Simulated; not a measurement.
# CuNiAu: single point with PBEsol

Crystal: CuNiAu.

```
Au Cu Ni
1.0
     2.74582    0.00000    0.00000
    -1.37291    2.37795    0.00000
     0.00000    0.00000    6.34098
Au Cu Ni
1 1 1
Direct
  0.33333 0.66667 0.99786
  0.00000 0.00000 0.35092
  0.66667 0.33333 0.65122
```

The cell comes from a database or a generator and needn't be the stable form of this composition.

- Program: an electronic-structure code
- Task: single point
- Functional: PBEsol
- Potentials or basis: built-in PAW
- Cutoff: 420 eV (not typed: the program's choice for these potentials)
- k mesh: 9 × 9 × 4
- Occupations: fermi-dirac, width 0.05 eV
- Spin: collinear spin, ferromagnetic start
- Starting moments: [0.0, 0.45, 0.75] μB
- Fixed moment: 1.2 μB

The pressure is -5.5 GPa. The largest force is 0.040 eV/Å, the net moment is 1.20 μB per cell and the absolute moment is 1.20 μB per cell. The site moments are Au +0.09; Cu +0.12; Ni +0.91 μB.

Forces on the atoms (eV/Å):
```
Au   0.000  0.000  0.039
Cu   0.000  0.000 -0.040
Ni   0.000  0.000  0.001
```

Stress tensor (GPa, compression positive):
```
-5.90  0.00  0.00
 0.00 -5.90  0.00
 0.00  0.00 -4.76
```

Wall time 24 s on 2 threads of Intel(R) Xeon(R) Processor @ 2.50GHz (Skylake/Cascade Lake), with other jobs on the host, peak memory 0.43 GiB.

Caveat: the total moment is fixed, so each spin has its own Fermi level; the PAW data sets come from PBE, with cores solved anew for the run's functional, which leaves a small shift of forces and pressure; the thresholds are loose for stress. The run has no spin-orbit coupling, so splittings on Au are missing.
